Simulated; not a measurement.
The system is GdSe.

```
Gd Se
1.0
     0.00000    2.88550    2.88550
     2.88550    0.00000    2.88550
     2.88550    2.88550    0.00000
Gd Se
1 1
Cartesian
  0.0000 0.0000 0.0000
  2.8855 2.8855 2.8855
```

Base run:

* Program: an electronic-structure code
* Functional: PBEsol
* Potentials or basis: built-in PAW
* Cutoff: 420 eV (not typed: the program's choice for these potentials)
* k mesh: 7 × 7 × 7
* Occupations: fermi-dirac, width 0.05 eV
* Spin: collinear spin, ferromagnetic start
* Starting moments: [5.2, 0.0] μB
* Fixed moment: 5.2 μB

Its results: pressure -0.4 GPa; site moments Gd +5.91; Se -0.21 μB.

Task: The run is repeated on the same cell with these changes: fixed moment from 5.2 μB to 1.8 μB; moments at the start from [5.2, 0.0] to [1.8, 0.0]. What comes out?

Result: Pressure 2.1 GPa; site moments Gd +1.76; Se -0.02 μB.

Caveats: the total moment is fixed, so each spin has its own Fermi level; a cell with one magnetic atom can't hold antiferromagnetic order, which such compounds often take; the PAW data sets come from PBE, with cores solved anew for the run's functional, which leaves a small shift of forces and pressure; the thresholds are loose for stress.

Cost: of two timed runs behind this (PBEsol single point; inputs of 2 atoms), the shorter took 3.1 s of wall time and the longer 3.8 s, on 2 threads of Arm Neoverse V2. Launch command: `dft run input.yaml --threads 2 --pin off --max-ram 5632MiB --backend cpu --events-out ev --progress --plain --runs-dir out`. The hosts were shared, so the times are rough. The program was a development build.
